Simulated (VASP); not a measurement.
# AlH3 (R-3c) in VASP: notebook, part 2 of 2

VASP 6.6.1.

## 3. Relaxation of cell and atoms, LDA

File INCAR:

```
ALGO = Normal ; EDIFF = 1E-7
EDIFFG = -0.005 ; ENCUT = 600
GGA = CA ; IBRION = 2
ISIF = 3 ; ISMEAR = 0
LASPH = True ; LCHARG = False
LREAL = False ; LWAVE = False
NELM = 80 ; NSW = 90
PREC = Accurate ; SIGMA = 0.02
```

File KPOINTS:

```
k-points
0
Gamma
  9 9 9
```

File POSCAR:

```
AlH3
1.0
    2.2037023700      1.2723081500      3.9035311400
   -2.2037023700      1.2723081500      3.9035311400
    0.0000000000     -2.5446163100      3.9035311400
Al H
2 6
Direct
    0.5000000000      0.5000000000      0.5000000000
    0.0000000000      0.0000000000      0.0000000000
    0.3826197700      0.7500000000      0.1173802300
    0.7500000000      0.1173802300      0.3826197700
    0.8826197700      0.6173802300      0.2500000000
    0.2500000000      0.8826197700      0.6173802300
    0.6173802300      0.2500000000      0.8826197700
    0.1173802300      0.3826197700      0.7500000000
```

Potentials or basis: VASP PAW LDA potentials, release 64 (Al, H).

Started as:

```sh
$ cat potpaw_LDA.64/Al/POTCAR potpaw_LDA.64/H/POTCAR > POTCAR
$ mpirun -np 1 vasp_std > vasp.out
```

OUTCAR:

```text
EDIFF = 1E-7
   EDIFFG = -0.005
   ENCUT = 600
   GGA = CA
   IBRION = 2
   ISIF = 3
   ISMEAR = 0
   LASPH = True
   LREAL = False
   NELM = 80
   NSW = 90
   PREC = Accurate

 ion  position               nearest neighbor table
   1  0.500  0.500  0.500-   5 1.71   8 1.71   7 1.71   3 1.71   4 1.71   6 1.71   2 3.21   2 3.21
                             2 3.21   2 3.21   2 3.21   2 3.21
   2  0.000  0.000  0.000-   5 1.71   8 1.71   6 1.71   4 1.71   7 1.71   3 1.71   1 3.21   1 3.21
                             1 3.21   1 3.21   1 3.21   1 3.21
   3  0.383  0.750  0.117-   1 1.71   2 1.71
   4  0.750  0.117  0.383-   2 1.71   1 1.71
   5  0.883  0.617  0.250-   1 1.71   2 1.71
   6  0.250  0.883  0.617-   2 1.71   1 1.71
   7  0.617  0.250  0.883-   1 1.71   2 1.71
   8  0.117  0.383  0.750-   1 1.71   2 1.71

  LATTYP: Found a trigonal (rhomboedric) cell.
 ALAT       =     4.6596810540
 COS(alpha) =     0.5526746701

  Lattice vectors:

 A1 = (   2.2037023700,   1.2723081500,   3.9035311400)
 A2 = (  -2.2037023700,   1.2723081500,   3.9035311400)
 A3 = (   0.0000000000,  -2.5446163100,   3.9035311400)

Analysis of symmetry for initial positions (statically):
=====================================================================
 Subroutine PRICEL returns:
 Original cell was already a primitive cell.

 Routine SETGRP: Setting up the symmetry group for a
 trigonal (rhombohedral) supercell.

 Subroutine GETGRP returns: Found 12 space group operations
 (whereof  6 operations were pure point group operations)
 out of a pool of 12 trial point group operations.

The static configuration has the point symmetry S_6 .
 The point group associated with its full space group is D_3d.

Analysis of symmetry for dynamics (positions and initial velocities):
=====================================================================
 Subroutine PRICEL returns:
 Original cell was already a primitive cell.

 Routine SETGRP: Setting up the symmetry group for a
 trigonal (rhombohedral) supercell.

 Subroutine GETGRP returns: Found 12 space group operations
 (whereof  6 operations were pure point group operations)
 out of a pool of 12 trial point group operations.

The dynamic configuration has the point symmetry S_6 .
 The point group associated with its full space group is D_3d.

 Subroutine INISYM returns: Found 12 space group operations
 (whereof  6 operations are pure point group operations),
 and found     1 'primitive' translations

----------------------------------------------------------------------------------------

                                     Primitive cell

  volume of cell :      65.6681

  direct lattice vectors                    reciprocal lattice vectors
     2.203702370  1.272308150  3.903531140     0.226890894  0.130995519  0.085392769
    -2.203702370  1.272308150  3.903531140    -0.226890894  0.130995519  0.085392769
     0.000000000 -2.544616310  3.903531140     0.000000000 -0.261991038  0.085392769

  length of vectors
     4.659681054  4.659681054  4.659681054     0.275556217  0.275556217  0.275556217

  position of ions in fractional coordinates (direct lattice)
     0.500000000  0.500000000  0.500000000
     0.000000000  0.000000000  0.000000000
     0.382619770  0.750000000  0.117380230
     0.750000000  0.117380230  0.382619770
     0.882619770  0.617380230  0.250000000
     0.250000000  0.882619770  0.617380230
[... 94 lines left out ...]
   TEBEG  =    0.0;   TEEND  =   0.0 temperature during run
   PSTRESS=    0.0 pullay stress
   NELECT =      12.0000    total number of electrons
   NUPDOWN=      -1.0000    fix difference up-down
   EMIN   =  10.00;   EMAX   =-10.00  energy-range for DOS
   EFERMI =   0.00;   METHOD = LEGACY
   ISMEAR =     0;   SIGMA  =   0.02  broadening in eV -4-tet -1-fermi 0-gaus
   EFERMI_NEDOS =   21; number of points for ismear=-14 and -15
   IALGO  =     38    algorithm
   IMIX   =      4    mixing-type and parameters
     AMIX     =   0.40;   BMIX     =  1.00
     AMIX_MAG =   1.60;   BMIX_MAG =  1.00
  volume/ion in A,a.u.               =       8.21        55.39
  Fermi-wavevector in a.u.,A,eV,Ry     =   0.929003  1.755561 11.742466  0.863047
  Thomas-Fermi vector in A             =   2.055240
   LORBIT       =      0    0 simple, 1 ext, 2 COOP (PROOUT), +10 PAW based schemes
   GGA     = CA    functional components
   LHFCALC =     F    Hartree Fock is set to
   AEXX    =    0.0000 exact exchange contribution
   IVDW    =     0    specifies the selected vdW correction
   LEPSILON=     F    determine dielectric tensor
   LRPA    =     F    only Hartree local field effects (RPA)
 conjugate gradient relaxation of ions
 non-spin polarized calculation
 Gauss-broadening in eV      SIGMA  =   0.02
  energy-cutoff  :      600.00
  volume of cell :       65.67
 maximum number of plane-waves:      2212
 NGX is ok and might be reduce to    40
   NGX = 19   NGY = 19   NGZ = 19

--------------------------------------- Ionic step        1  -------------------------------------------

 number of electron      11.9999999 magnetization

 Free energy of the ion-electron system (eV)
  ---------------------------------------------------
  ext. energy  EPLUGINS =         0.00000000
  ---------------------------------------------------
  free energy    TOTEN  =       -29.51717650 eV

  energy without entropy =      -29.51717650  energy(sigma->0) =      -29.51717650

------------------------ aborting loop because EDIFF is reached ----------------------------------------

  FORCE on cell =-STRESS in cart. coord.  units (eV):
  Direction    XX          YY          ZZ          XY          YZ          ZX
  --------------------------------------------------------------------------------------
  -------------------------------------------------------------------------------------
  Total        0.0096908      0.0096908     -0.0570645     -0.0000000      0.0000000      0.0000000
  in kB        0.2364363      0.2364363     -1.3922675     -0.0000000      0.0000000      0.0000000
  external PRESSURE =      -0.3064650 kB  Pullay stress =       0.0000000 kB
[... 107 lines left out ...]
  FREE ENERGIE OF THE ION-ELECTRON SYSTEM (eV)
  ---------------------------------------------------
  free  energy   TOTEN  =       -29.5268056355 eV

  energy  without entropy=      -29.5268056355  energy(sigma->0) =      -29.52680564

[... ionic steps 4 to 13 ...]

--------------------------------------- Ionic step       14  -------------------------------------------

 number of electron      12.0000000 magnetization

------------------------ aborting loop because EDIFF is reached ----------------------------------------
[... 79 lines left out ...]
--------------------------------------- Ionic step       16  -------------------------------------------

 number of electron      11.9999999 magnetization

 Free energy of the ion-electron system (eV)
  ---------------------------------------------------
  ext. energy  EPLUGINS =         0.00000000
  ---------------------------------------------------
  free energy    TOTEN  =       -29.55406591 eV

  energy without entropy =      -29.55406591  energy(sigma->0) =      -29.55406591

 E-fermi :   1.5496     XC(G=0):  -9.4908

 val. band max:        1.4590674085   @ k =   0.4444   0.2222   0.1111
 cond. band min:       3.7927504361   @ k =   0.0000   0.0000   0.0000
 fundamental gap:      2.3336830276
 Fermi energy:         1.5495615485

 k-point     1 :       0.0000    0.0000    0.0000
  band No.  band energies     occupation
      1      -7.7999      2.00000
      2      -1.0514      2.00000
      3      -0.0134      2.00000
      4      -0.0134      2.00000
      5       1.2928      2.00000
      6       1.2928      2.00000
      7       3.7928      0.00000
      8       7.0086      0.00000
      9       7.0895      0.00000
     10       7.0895      0.00000
     11       8.4254      0.00000
[... 309 lines left out ...]
 k-point    24 :       0.4444    0.4444    0.0000
  band No.  band energies     occupation
      1      -5.3324      2.00000
      2      -3.2696      2.00000
      3      -2.1282      2.00000
      4      -1.7868      2.00000
      5      -1.6446      2.00000
      6       1.0241      2.00000
      7       6.8601      0.00000
      8       8.7634      0.00000
      9       9.2262      0.00000
     10       9.3418      0.00000
     11      11.1986      0.00000

 [... further k-points ...]

------------------------ aborting loop because EDIFF is reached ----------------------------------------

  FORCE on cell =-STRESS in cart. coord.  units (eV):
  Direction    XX          YY          ZZ          XY          YZ          ZX
  --------------------------------------------------------------------------------------
  -------------------------------------------------------------------------------------
  Total       -0.0219770     -0.0219770     -0.0028606      0.0000000      0.0000000      0.0000000
  in kB       -0.5646100     -0.5646100     -0.0734906      0.0000000      0.0000000      0.0000000
  external PRESSURE =      -0.4009035 kB  Pullay stress =       0.0000000 kB
[... 23 lines left out ...]
  FREE ENERGIE OF THE ION-ELECTRON SYSTEM (eV)
  ---------------------------------------------------
  free  energy   TOTEN  =       -29.5540659109 eV

  energy  without entropy=      -29.5540659109  energy(sigma->0) =      -29.55406591

 reached required accuracy - stopping structural energy minimisation
```

Run time: 6.3 min. Hardware: 1 thread of Intel Xeon 6975P-C (Granite Rapids), shared host; peak memory 0.23 GiB.

Results:

- Free energy: -29.5541 eV
- Relaxed volume: 7.80 Å³/atom
- Relaxed cell: a = 4.620 Å, b = 4.620 Å, c = 4.620 Å, α = 55.46°, β = 55.46°, γ = 55.46°
- Space group after relaxing (to 0.05 Å): R-3c (No. 167)
- Energy gained by relaxing: 4.6 meV/atom
- Ionic steps: 16
- Pressure after relaxing: 0.0 GPa
- Largest force after relaxing: 0.003 eV/Å
- Band gap on the k mesh: 2.33 eV, indirect (least direct gap 2.50 eV)

Forces in eV/Å, atoms in the order of the input:
```
Al   0.000  0.000  0.000
Al   0.000  0.000  0.000
H    0.002  0.003  0.000
H    0.002 -0.003  0.000
H    0.003  0.000  0.000
H   -0.002  0.003  0.000
H   -0.002 -0.003  0.000
H   -0.003  0.000  0.000
```

Step by step:
| step | energy change (eV) | largest force (eV/Å) | pressure (GPa) | volume (Å³) |
| --- | --- | --- | --- | --- |
| 1 | 0.0000 | 0.1012 | -0.03 | 65.67 |
| 2 | -0.0028 | 0.0914 | -0.19 | 65.65 |
| 3 | -0.0096 | 0.0611 | -0.67 | 65.61 |
| 4 | -0.0149 | 0.0035 | -1.64 | 65.52 |
| 5 | -0.0169 | 0.0036 | -1.55 | 65.33 |
| 6 | -0.0221 | 0.0045 | -1.27 | 64.75 |
| 7 | -0.0292 | 0.0076 | -0.68 | 63.61 |
| 8 | -0.0290 | 0.0191 | 0.62 | 61.36 |
| 9 | -0.0316 | 0.0114 | -0.07 | 62.54 |
| 10 | -0.0334 | 0.0051 | 0.01 | 62.48 |
| 11 | -0.0363 | 0.0140 | 0.25 | 62.28 |
| 12 | -0.0364 | 0.0194 | 0.32 | 62.22 |
| 13 | -0.0368 | 0.0082 | -0.01 | 62.42 |
| 14 | -0.0368 | 0.0072 | -0.04 | 62.44 |
| 15 | -0.0368 | 0.0062 | -0.04 | 62.42 |
| 16 | -0.0369 | 0.0032 | -0.04 | 62.36 |

Final structure:
```
CELL_PARAMETERS angstrom
2.14958 1.24106 3.89612
-2.14958 1.24106 3.89612
0.00000 -2.48212 3.89612
ATOMIC_POSITIONS crystal
Al 0.50000 0.50000 0.50000
Al 0.00000 0.00000 0.00000
H 0.40687 0.75000 0.09313
H 0.75000 0.09313 0.40687
H 0.90687 0.59313 0.25000
H 0.25000 0.90687 0.59313
H 0.59313 0.25000 0.90687
H 0.09313 0.40687 0.75000
```

Levels at points of the mesh, in eV from the valence-band top:
```tsv
k point	band 4	band 5	band 6	band 7	band 8	band 9
(0.00, 0.00, 0.00)	-1.47	-0.17	-0.17	2.33	5.55	5.63
```

Caveat: an odd mesh through Γ misses points on the zone boundary, where band edges often lie. LDA gaps usually lie below the measured ones, often by a third to a half.
